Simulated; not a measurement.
# A point defect in Te2W

These are results of an electronic-structure code, DFT PBE+D3(BJ), scalar-relativistic, plane waves, PAW, not measurements. Settings: 420 eV cutoff, 2×2×2 k-mesh, Gaussian smearing of 0.01 eV, collinear spin.

Host crystal, relaxed:

```xyz
6
Lattice="3.4999 0.0000 0.0000 -1.7499 3.0310 0.0000 0.0000 0.0000 13.7428" Properties=species:S:1:pos:R:3 pbc="T T T"
Te    0.0000    2.0207   12.1327
Te    1.7499    1.0103    1.6101
Te    1.7499    1.0103    5.2613
Te    0.0000    2.0207    8.4816
W     0.0000    2.0207    3.4357
W     1.7499    1.0103   10.3071
```

Supercell of 42 atoms, rows in host cell vectors: -1 -3 0; -2 1 0; 0 0 -1. Atoms relax at the host's cell, keeping the symmetry that the supercell leaves at the site. The cell is small, so energies carry finite-size errors of tenths of an eV. The host's Kohn–Sham gap is 0.69 eV. Atoms are taken from and returned to the elements' standard states. Charged cells are corrected for image charges with the computed static dielectric tensor (mean 17.6) and aligned with the host's potential at far atoms (alignment terms reach 0.36 eV). No band-filling term is added, and the Fermi level counts from the host's valence band top.

Spin-orbit coupling is left out, which matters for the bands and energies of heavy elements. Starting moments were lost in some runs.

The defect is a foreign atom on a W site at (0.333, 0.667, 0.250) of the host cell.

| charge | E_f at the valence band top (eV) | over the neutral state (eV) | moment (μB) | largest move (Å) | atoms near the site |
| --- | --- | --- | --- | --- | --- |
| +1 | 0.83 | -0.11 | 0.98 | 0.26 | 6 Te at 2.58 Å |
| 0 | 0.94 | 0.00 | 0.00 | 0.27 | 6 Te at 2.57 Å |
| -1 | 1.66 | 0.72 | 0.25 | 0.29 | 6 Te at 2.58 Å |

Among the charges computed the stable one is +1 at the valence band top, changing to 0 at 0.11 eV. In charge -1 the extra carrier would gain by moving to a band edge of the host, so it isn't bound in the gap. In charge +1, -1 the cell has partly filled bands: a level of the defect may be part filled, the carrier may sit in the host's bands, or levels may cross between the k points, so transitions that involve it are doubtful. Fractional moments come from partly filled bands of the small cell.

(1) Which element is it? Judge by the nearest distance in charge 0 and covalent radii.
A. Y
B. Pt
C. Os
D. Ni
E. O

Results:

(1) D. The nearest neighbour is Te at 2.57 Å, and the summed covalent radii with Te are 2.62 Å for Ni, 2.04 Å for O, 2.82 Å for Os, 2.74 Å for Pt, 3.28 Å for Y, so Ni fits best. Bonds can miss such sums by a tenth of an ångström or more.

Cost: 4 runs of about 2.1 core-hours in all, on Arm Neoverse V2 (shared hosts).